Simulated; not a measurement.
**RbSrCO3F: the band gap up the ladder of functionals**

An exercise on one series of results from a longer session: the logs are not shown, and one member is left open.

The runs shown are made with an electronic-structure code. PAW datasets, plane waves. No spin polarisation and no zero-point or thermal motion.

## The system as given

The cell was relaxed beforehand with r2SCAN.

It is hexagonal, P-6m2 (No. 187); conventional cell a = 5.291 Å, c = 4.794 Å, 16.60 Å³ an atom. Near Rb stand 6 O at 2.98 Å and 3 F at 3.05 Å; near Sr stand 2 F at 2.40 Å and 6 O at 2.66 Å; near C stand 3 O at 1.29 Å; near O stand 1 C at 1.29 Å; near F stand 2 Sr at 2.40 Å and 3 Rb at 3.05 Å.

The structure in full:

```cif
data_structure
_symmetry_space_group_name_H-M 'P-6m2'
_symmetry_Int_Tables_number 187
_cell_length_a 5.2908
_cell_length_b 5.2908
_cell_length_c 4.7942
_cell_angle_alpha 90.000
_cell_angle_beta 90.000
_cell_angle_gamma 120.000
_cell_volume 116.22
loop_
_atom_site_label
_atom_site_type_symbol
_atom_site_symmetry_multiplicity
_atom_site_Wyckoff_symbol
_atom_site_fract_x
_atom_site_fract_y
_atom_site_fract_z
_atom_site_occupancy
Rb1 Rb 1 c 0.33333 0.66667 0.00000 1
Sr1 Sr 1 f 0.66667 0.33333 0.50000 1
C1 C 1 b 0.00000 0.00000 0.50000 1
O1 O 3 k 0.14067 0.28134 0.50000 1
F1 F 1 e 0.66667 0.33333 0.00000 1
```

Set-up of the first run:

input.yaml

```yaml
crystal:
  lattice:
    - [5.2907842692, 0.0, 0.0]
    - [-2.6453921346, 4.581953583, 0.0]
    - [0.0, 0.0, 4.7941779833]
  atoms:
    - { symbol: Rb, position: [0.3333333333, 0.6666666667, 0.0] }
    - { symbol: Sr, position: [0.6666666667, 0.3333333333, 0.5] }
    - { symbol: C, position: [0.0, 0.0, 0.5] }
    - { symbol: O, position: [0.1406688434, 0.2813376868, 0.5] }
    - { symbol: O, position: [0.1406688434, 0.8593311566, 0.5] }
    - { symbol: O, position: [0.7186623132, 0.8593311566, 0.5] }
    - { symbol: F, position: [0.6666666667, 0.3333333333, 0.0] }
kpoints:
  mp_grid: { grid: [6, 6, 6] }
  band_path:
    path:
      - [[0.0, 0.0, 0.0], [0.5, 0.0, 0.0], [0.333333333333, 0.333333333333, 0.0], [0.0, 0.0, 0.0], [0.0, 0.0, 0.5], [0.5, 0.0, 0.5], [0.333333333333, 0.333333333333, 0.5], [0.0, 0.0, 0.5]]
      - [[0.5, 0.0, 0.5], [0.5, 0.0, 0.0]]
      - [[0.333333333333, 0.333333333333, 0.5], [0.333333333333, 0.333333333333, 0.0]]
    npoints: 10
hamiltonian:
  xc: pbe
scf:
  occupations: { method: fermi_dirac, width: 0.02 }
  n_extra_bands: 5
output:
  forces: true
  stress: true
  eigenvalues: true
```

Among the steps run: Band structure with PBE; r2SCAN; Single point with HSE06; PBE+SOC; One-shot GW from PBE; PBE0 at the same geometry.

One of the session's tables, all rows but one given; the rest of the session is left out.

```
                     level  gap (eV)
                       PBE      4.25
                    r2SCAN         ?
                     HSE06      5.96
                   PBE+SOC      4.25
G0W0@PBE (346 empty bands)      6.51
                      PBE0      6.72
```

Q: Estimate the row for r2SCAN from the others.

As computed: gap (eV): 4.77. In the column «gap (eV)» it lies between PBE+SOC (4.25) and HSE06 (5.96).

Meshes: PBE 6×6×6, r2SCAN 6×6×6, HSE06 6×6×4, PBE+SOC 6×6×6, PBE0 6×6×4

PBE gives the least gap, 4.25 eV, and PBE0 the largest, 6.72 eV. PBE reaches 65 % of the G0W0@PBE value, and r2SCAN 73 %. PBE0 lies 0.76 eV above HSE06, which differs from it by screening the long-range exchange. G0W0 values are finite-basis, finite-mesh values.

Caveats from the session: Warnings in the runs' records: stress exchange threshold loose, stress scf threshold loose.
